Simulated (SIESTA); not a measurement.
Runs of SIESTA 5.4.2 on MoPt. Symmetry: P-6m2, No. 187, hexagonal system. The conventional cell has a = 2.821 Å, b = 2.821 Å, c = 4.527 Å, α = 90.00°, β = 90.00°, γ = 120.00°. Pt (site symmetry -6m2) is surrounded by 6 Mo at 2.79 Å and 6 Pt at 2.82 Å. Mo (site symmetry -6m2) is surrounded by 6 Pt at 2.79 Å and 6 Mo at 2.82 Å. The cell comes from a database or a generator and needn't be the stable form of this composition.

| task | potentials or basis | cell | k mesh | optimiser | force tolerance | gap on the mesh (eV) | pressure (GPa) | relaxed volume (Å³/atom) |
| --- | --- | --- | --- | --- | --- | --- | --- | --- |
| relaxation of cell and atoms | PseudoDojo 0.4 stringent (PBE files), DZP (energy shift 0.003 Ry; two zetas on semicore shells) | relaxed | 8 × 8 × 4 | Broyden | 0.02 eV/Å | none | 0.0 | 15.64 |
| relaxation of cell and atoms | PseudoDojo 0.4 standard (PBE files), DZP (energy shift 0.003 Ry; two zetas on semicore shells) | relaxed | 8 × 8 × 4 | Broyden | 0.02 eV/Å | none | 0.0 | 15.64 |
| single point | PseudoDojo 0.4 standard (PBE files), DZP (energy shift 0.003 Ry; two zetas on semicore shells) | as given | 11 × 11 × 6 | - | - | none | 0.5 | - |
| single point | PseudoDojo 0.4 standard (PBE files), DZP (energy shift 0.003 Ry; two zetas on semicore shells) | atoms moved at random, drawn with an rms of 0.05 Å | 11 × 11 × 6 | - | - | none | 0.7 | - |
| relaxation of cell and atoms | SPMS 1.0 (PBE files) or PseudoDojo by element, DZP (energy shift 0.003 Ry; two zetas on semicore shells) | relaxed | 8 × 8 × 4 | Broyden | 0.02 eV/Å | none | 0.0 | 15.62 |
| relaxation of cell and atoms | PseudoDojo 0.5 standard (PBE files), DZP (energy shift 0.003 Ry; two zetas on semicore shells) | relaxed | 8 × 8 × 4 | Broyden | 0.02 eV/Å | none | 0.0 | 15.64 |
| relaxation of cell and atoms | SG15 1.2 (PBE files) or PseudoDojo by element, DZP (energy shift 0.003 Ry; two zetas on semicore shells) | relaxed | 8 × 8 × 4 | Broyden | 0.02 eV/Å | none | 0.0 | (a) |
| relaxation of cell and atoms | unnamed code (PBE files), DZP (energy shift 0.003 Ry; two zetas on semicore shells) | relaxed | 8 × 8 × 4 | Broyden | 0.02 eV/Å | none | 0.0 | 15.66 |

Alike in all rows: level PBE; no spin polarisation; smearing fermi-dirac 0.05 eV; grid cutoff 800 Ry; energy shift 0.003 Ry.

Fill in the values left out.

(a) 15.57.

Caveats: the basis of atomic orbitals isn't converged, which shifts pressures, moduli and gaps; short orbitals over semicore shells can move pressures by several GPa (some runs); the valence orbitals were made in a potential fitted to the semicore shell under them, which widens gaps by tenths of an eV or more (some runs).

A k mesh can miss the band edges, and the runs leave out spin-orbit coupling on Mo, Pt.

A gap of «none» marks a metal or a gap under the smearing width.

Wall time of the runs with 2 atoms in the input: PBE single point (2 runs), 73 s to 1.7 min each; PBE cell relaxation (6 runs), 1.9 to 4.5 min each. They ran on one thread of Arm Neoverse V1 or Intel Xeon 6975P-C (Granite Rapids). Launch command of the longest: `siesta MoPt.fdf > MoPt.out 2>&1`. The times give a sense of scale, and aren't a controlled comparison. The hosts were shared, so the times are rough.
